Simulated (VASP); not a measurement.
# MoP (P-6m2) in VASP: notebook, part 2 of 3

VASP 6.6.1. Earlier steps stand in the parts before.

### 3 Single point, PBE

File INCAR:

```
SYSTEM = MoP
PREC = Accurate
ENCUT = 520
EDIFF = 1E-6
ISMEAR = 0
SIGMA = 0.02
LREAL = .False.
LASPH = .True.
NELM = 100
ALGO = Normal
ISIF = 2
LWAVE = .False.
LCHARG = .True.
GGA = PE
LELF = .True.
LVHAR = .True.
NBANDS = 16
```

File KPOINTS:

```
Automatic mesh
0
Gamma
  10 10 8
  0 0 0
```

File POSCAR:

```
MoP
3.223
    1.000000000000      0.000000000000      0.000000000000
   -0.500000000000      0.866025403785      0.000000000000
    0.000000000000      0.000000000000      0.990071362085
Mo P
1 1
Direct
    0.0000000000      0.0000000000      0.0000000000
    0.3333333333      0.6666666667      0.5000000000
```

Potentials or basis: VASP PAW PBE potentials, release 64 (Mo_sv, P).

Launch:

```
$ cat potpaw_PBE.64/Mo_sv/POTCAR potpaw_PBE.64/P/POTCAR > POTCAR
$ mpirun -np 1 vasp_std > vasp.out
```

OUTCAR:

```text
SYSTEM = MoP
   PREC = Accurate
   ENCUT = 520
   EDIFF = 1E-6
   ISMEAR = 0
   LREAL = .False.
   LASPH = .True.
   NELM = 100
   ISIF = 2
   GGA = PE

 ion  position               nearest neighbor table
   1  0.000  0.000  0.000-   2 2.45   2 2.45   2 2.45   2 2.45   2 2.45   2 2.45
   2  0.333  0.667  0.500-   1 2.45   1 2.45   1 2.45   1 2.45   1 2.45   1 2.45

  LATTYP: Found a hexagonal cell.
 ALAT       =     3.2230000000
 C/A-ratio  =     0.9900713621

  Lattice vectors:

 A1 = (   3.2230000000,   0.0000000000,   0.0000000000)
 A2 = (  -1.6115000000,   2.7911998764,   0.0000000000)
 A3 = (   0.0000000000,   0.0000000000,   3.1910000000)

Analysis of symmetry for initial positions (statically):
=====================================================================
 Subroutine PRICEL returns:
 Original cell was already a primitive cell.

 Routine SETGRP: Setting up the symmetry group for a
 hexagonal supercell.

 Subroutine GETGRP returns: Found 12 space group operations
 (whereof 12 operations were pure point group operations)
 out of a pool of 24 trial point group operations.

The static configuration has the point symmetry D_3h.

Analysis of symmetry for dynamics (positions and initial velocities):
=====================================================================
 Subroutine PRICEL returns:
 Original cell was already a primitive cell.

 Routine SETGRP: Setting up the symmetry group for a
 hexagonal supercell.

 Subroutine GETGRP returns: Found 12 space group operations
 (whereof 12 operations were pure point group operations)
 out of a pool of 24 trial point group operations.

The dynamic configuration has the point symmetry D_3h.

 Subroutine INISYM returns: Found 12 space group operations
 (whereof 12 operations are pure point group operations),
 and found     1 'primitive' translations

----------------------------------------------------------------------------------------

                                     Primitive cell

  volume of cell :      28.7064

  direct lattice vectors                    reciprocal lattice vectors
     3.223000000  0.000000000  0.000000000     0.310269935  0.179134430  0.000000000
    -1.611500000  2.791199876  0.000000000     0.000000000  0.358268861  0.000000000
     0.000000000  0.000000000  3.191000000     0.000000000  0.000000000  0.313381385

  length of vectors
     3.223000000  3.223000000  3.191000000     0.358268861  0.358268861  0.313381385

  position of ions in fractional coordinates (direct lattice)
     0.000000000  0.000000000  0.000000000
     0.333333333  0.666666667  0.500000000

  ion indices of the primitive-cell ions
   primitive index   ion index
                 1           1
                 2           2

----------------------------------------------------------------------------------------

 KPOINTS: Automatic mesh

Automatic generation of k-mesh.
 Grid dimensions read from file:
 generate k-points for:   10   10    8

 Generating k-lattice:

  Cartesian coordinates                     Fractional coordinates (reciprocal lattice)
     0.031026993  0.017913443  0.000000000     0.100000000  0.000000000  0.000000000
     0.000000000  0.035826886  0.000000000     0.000000000  0.100000000  0.000000000
     0.000000000  0.000000000  0.039172673     0.000000000  0.000000000  0.125000000

  Length of vectors
     0.035826886  0.035826886  0.039172673

  Shift w.r.t. Gamma in fractional coordinates (k-lattice)
     0.000000000  0.000000000  0.000000000

 Subroutine IBZKPT returns following result:
 ===========================================

 Found     70 irreducible k-points:

 Following reciprocal coordinates:
            Coordinates               Weight
  0.000000  0.000000  0.000000      1.000000
  0.100000 -0.000000  0.000000      6.000000
  0.200000 -0.000000  0.000000      6.000000
  0.300000 -0.000000  0.000000      6.000000
  0.400000 -0.000000  0.000000      6.000000
  0.500000  0.000000  0.000000      3.000000
[... 42 lines left out ...]
  0.100000  0.100000  0.375000     12.000000
  0.200000  0.100000  0.375000     24.000000
 [... further k-points ...]
   k-points           NKPTS =     70   k-points in BZ     NKDIM =     70   number of bands    NBANDS=     16
   number of dos      NEDOS =    301   number of ions     NIONS =      2
   total plane-waves  NPLWV =  13824
   dimension x,y,z NGX =    24 NGY =   24 NGZ =   24
   dimension x,y,z NGXF=    48 NGYF=   48 NGZF=   48
   ions per type =               1   1
   NGX,Y,Z   is equivalent  to a cutoff of  12.38, 12.38, 12.50 a.u.
   NGXF,Y,Z  is equivalent  to a cutoff of  24.76, 24.76, 25.01 a.u.
 SYSTEM =  MoP
   PREC   = accura    normal or accurate (medium, high low for compatibility)
   ISTART =      0    job   : 0-new  1-cont  2-samecut
   ICHARG =      2    charge: 1-file 2-atom 10-const
   ISPIN  =      1    spin polarized calculation?
   LNONCOLLINEAR =      F non collinear calculations
   LSORBIT =      F    spin-orbit coupling
   LASPH  =      T    aspherical Exc in radial PAW
   ENCUT  =  520.0 eV  38.22 Ry    6.18 a.u.   5.99  5.99  5.93*2*pi/ulx,y,z
   NELM   =    100;   NELMIN=  2; NELMDL= -5     # of ELM steps
   EDIFF  = 0.1E-05   stopping-criterion for ELM
[... 8 lines left out ...]
   TEBEG  =    0.0;   TEEND  =   0.0 temperature during run
   PSTRESS=    0.0 pullay stress
   NELECT =      19.0000    total number of electrons
   NUPDOWN=      -1.0000    fix difference up-down
   EMIN   =  10.00;   EMAX   =-10.00  energy-range for DOS
   EFERMI =   0.00;   METHOD = LEGACY
   ISMEAR =     0;   SIGMA  =   0.02  broadening in eV -4-tet -1-fermi 0-gaus
   EFERMI_NEDOS =   21; number of points for ismear=-14 and -15
   IALGO  =     38    algorithm
   IMIX   =      4    mixing-type and parameters
     AMIX     =   0.40;   BMIX     =  1.00
     AMIX_MAG =   1.60;   BMIX_MAG =  1.00
  volume/ion in A,a.u.               =      14.35        96.86
  Fermi-wavevector in a.u.,A,eV,Ry     =   1.426702  2.696076 27.694378  2.035479
  Thomas-Fermi vector in A             =   2.546951
   LORBIT       =      0    0 simple, 1 ext, 2 COOP (PROOUT), +10 PAW based schemes
   GGA     = PE    functional components
   LHFCALC =     F    Hartree Fock is set to
   AEXX    =    0.0000 exact exchange contribution
   IVDW    =     0    specifies the selected vdW correction
   LEPSILON=     F    determine dielectric tensor
   LRPA    =     F    only Hartree local field effects (RPA)
 non-spin polarized calculation
 Gauss-broadening in eV      SIGMA  =   0.02
  energy-cutoff  :      520.00
  volume of cell :       28.71
 maximum number of plane-waves:       795
 NGX is ok and might be reduce to    24
   NGX = 11   NGY = 11   NGZ = 11

 number of electron      18.9999999 magnetization

 Free energy of the ion-electron system (eV)
  ---------------------------------------------------
  ext. energy  EPLUGINS =         0.00000000
  ---------------------------------------------------
  free energy    TOTEN  =       -17.67385332 eV

  energy without entropy =      -17.67376120  energy(sigma->0) =      -17.67380726

 E-fermi :  11.9270     XC(G=0): -12.5979

 val. band max:       11.8585732573   @ k =   0.3000  -0.0000   0.3750
 cond. band min:      11.9345965685   @ k =   0.2000  -0.0000   0.0000
 fundamental gap:      0.0760233112
 Fermi energy:        11.9270281788

 k-point     1 :       0.0000    0.0000    0.0000
  band No.  band energies     occupation
      1     -49.2747      2.00000
      2     -23.4360      2.00000
      3     -23.2152      2.00000
      4     -23.2152      2.00000
      5      -2.0075      2.00000
      6       7.7409      2.00000
[... 8 lines left out ...]
     15      20.9018      0.00000
     16      20.9018      0.00000

 k-point     2 :       0.1000   -0.0000    0.0000
  band No.  band energies     occupation
      1     -49.2716      2.00000
      2     -23.4316      2.00000
      3     -23.2487      2.00000
      4     -23.2228      2.00000
      5      -1.8244      2.00000
      6       7.6240      2.00000
[... 8 lines left out ...]
     15      20.4038      0.00000
     16      21.5141      0.00000
[... 691 lines left out ...]
      5       0.2990      2.00000
      6       6.3008      2.00000
[... 8 lines left out ...]
     15      21.7500      0.00000
     16      22.5716      0.00000

 k-point    40 :       0.3000    0.2000    0.2500
  band No.  band energies     occupation
      1     -49.2324      2.00000
      2     -23.5231      2.00000
      3     -23.4796      2.00000
      4     -23.3345      2.00000
      5       0.7602      2.00000
      6       5.6975      2.00000
[... 8 lines left out ...]
     15      21.2725      0.00000
     16      22.3511      0.00000

 [... further k-points ...]

------------------------ aborting loop because EDIFF is reached ----------------------------------------

  FORCE on cell =-STRESS in cart. coord.  units (eV):
  Direction    XX          YY          ZZ          XY          YZ          ZX
  --------------------------------------------------------------------------------------
  -------------------------------------------------------------------------------------
  Total        0.5224096      0.5224096      0.3767815      0.0000000      0.0000000      0.0000000
  in kB       29.1570554     29.1570554     21.0291667      0.0000000      0.0000000      0.0000000
  external PRESSURE =      26.4477591 kB  Pullay stress =       0.0000000 kB

 VOLUME and BASIS-vectors are now :
 -----------------------------------------------------------------------------
  energy-cutoff  :      520.00
  volume of cell :       28.71
      direct lattice vectors                 reciprocal lattice vectors
     3.223000000  0.000000000  0.000000000     0.310269935  0.179134430  0.000000000
    -1.611500000  2.791199876  0.000000000     0.000000000  0.358268861  0.000000000
     0.000000000  0.000000000  3.191000000     0.000000000  0.000000000  0.313381385

 POSITION                                       TOTAL-FORCE (eV/Angst)
 -----------------------------------------------------------------------------------
      0.00000      0.00000      0.00000         0.000000     -0.000000      0.000000
     -0.00000      1.86080      1.59550         0.000000      0.000000      0.000000
 -----------------------------------------------------------------------------------
    total drift:                                0.000000     -0.000000      0.000000

  FREE ENERGIE OF THE ION-ELECTRON SYSTEM (eV)
  ---------------------------------------------------
  free  energy   TOTEN  =       -17.6738533191 eV

  energy  without entropy=      -17.6737612049  energy(sigma->0) =      -17.67380726
```

OSZICAR:

```text
N       E                     dE             d eps       ncg     rms          rms(c)
DAV:   1     0.117557258578E+03    0.11756E+03   -0.98686E+03  2256   0.113E+03
DAV:   2    -0.163277873234E+02   -0.13389E+03   -0.13069E+03  2800   0.312E+02
DAV:   3    -0.186691013176E+02   -0.23413E+01   -0.23350E+01  2576   0.394E+01
DAV:   4    -0.186789590922E+02   -0.98578E-02   -0.98569E-02  2896   0.299E+00
DAV:   5    -0.186790392335E+02   -0.80141E-04   -0.80142E-04  2624   0.253E-01    0.217E+01
DAV:   6    -0.177190292858E+02    0.96001E+00   -0.37930E+00  2400   0.161E+01    0.515E+00
DAV:   7    -0.176839905708E+02    0.35039E-01   -0.18498E-01  2296   0.357E+00    0.388E+00
DAV:   8    -0.176738624281E+02    0.10128E-01   -0.27024E-02  2680   0.126E+00    0.306E-01
DAV:   9    -0.176738202541E+02    0.42174E-04   -0.61031E-04  2536   0.203E-01    0.192E-01
DAV:  10    -0.176738548282E+02   -0.34574E-04   -0.22374E-04  2688   0.136E-01    0.231E-02
DAV:  11    -0.176738534744E+02    0.13537E-05   -0.15654E-05  2584   0.359E-02    0.165E-02
DAV:  12    -0.176738533191E+02    0.15532E-06   -0.76901E-07  1784   0.676E-03
   1 F= -.17673853E+02 E0= -.17673807E+02  d E =-.921143E-04
```

stdout:

```text
POSCAR found type information on POSCAR MoP
 POSCAR found :  2 types and       2 ions
 scaLAPACK will be used
 LDA part: xc-table for (Slater+PW92), standard interpolation
 POSCAR, INCAR and KPOINTS ok, starting setup
 FFT: planning ... GRIDC
 FFT: planning ... GRID_SOFT
 FFT: planning ... GRID
 WAVECAR not read
 entering main loop
```

Wall time 16 s (1 thread of Intel Xeon Platinum 8488C (Sapphire Rapids), shared host); peak memory 0.15 GiB.

What came out:

* Free energy: -17.6739 eV
* Pressure: 2.6 GPa
* Band gap on the k mesh: none (metal or under the smearing width)

(Continued in part 3 of 3.)
